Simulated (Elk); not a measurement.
## FeSi2: Fourier components of the all-electron density

```
Fe Si
1.0
     2.67941    0.00000    0.00000
     0.00000    2.67941    0.00000
     0.00000    0.00000    5.10487
Fe Si
1 2
Cartesian
  0.0000 0.0000 0.0000
  1.3397 1.3397 3.7194
  1.3397 1.3397 1.3855
```

Atoms are numbered in the order listed.

The cell is the one relaxed in the Materials Project (mp-20738), not relaxed further here; entries there can be hypothetical.

Spin polarisation is left out, and whether a magnetic state lies lower isn't shown here.

Computed with DFT, PBE, all-electron APW+lo, Dirac cores, scalar-relativistic bands (Elk 11.2.3 with local patches).

Settings: a Γ-centred 11×11×6 k mesh, Fermi–Dirac smearing of 0.0544 eV, R·Kmax = 8 on the mean sphere radius, lmax = 10, no spin polarisation; local orbitals for empty d or f shells were added to the species files; no run of a second program bears this one out, and levels, gaps and moments can depend on Elk's basis and start.

|F| is in electrons for the cell listed above (3 atoms), for atoms at rest (no thermal factor, no anomalous dispersion); h k l refer to that cell's reciprocal vectors, one member of each set of equal d and |F|.

List the first reflections with d and |F|.


```tsv
h k l	count	d (Å)	sin θ/λ (1/Å)	F modulus (e)
0 0 1	2	5.1049	0.098	20.79
1 0 0	4	2.6794	0.187	0.64
0 0 2	2	2.5524	0.196	1.38
1 0 1	8	2.3725	0.211	22.28
1 1 0	4	1.8946	0.264	35.07
1 0 2	8	1.8481	0.271	33.85
1 -1 1	8	1.7762	0.281	14.82
0 0 3	2	1.7016	0.294	22.91
1 -1 2	8	1.5213	0.329	0.66
0 1 -3	8	1.4364	0.348	9.19
2 0 0	4	1.3397	0.373	29.41
2 0 1	8	1.2958	0.386	12.09
0 0 4	2	1.2762	0.392	26.51
1 -1 -3	8	1.2660	0.395	19.63
2 1 0	8	1.1983	0.417	0.70
0 2 -2	8	1.1862	0.422	0.22
2 1 1	16	1.1666	0.429	15.01
0 1 -4	8	1.1522	0.434	1.10
1 -2 2	16	1.0847	0.461	25.10
1 -1 -4	8	1.0585	0.472	23.24
```

What is F(000)?

The number of electrons in the cell, 54.

Timing: the Elk run behind this (3 atoms in its input) took 2.8 min of wall time on one thread of Arm Neoverse N1. The command was `OMP_NUM_THREADS=1 elk`. The host was shared with other jobs.
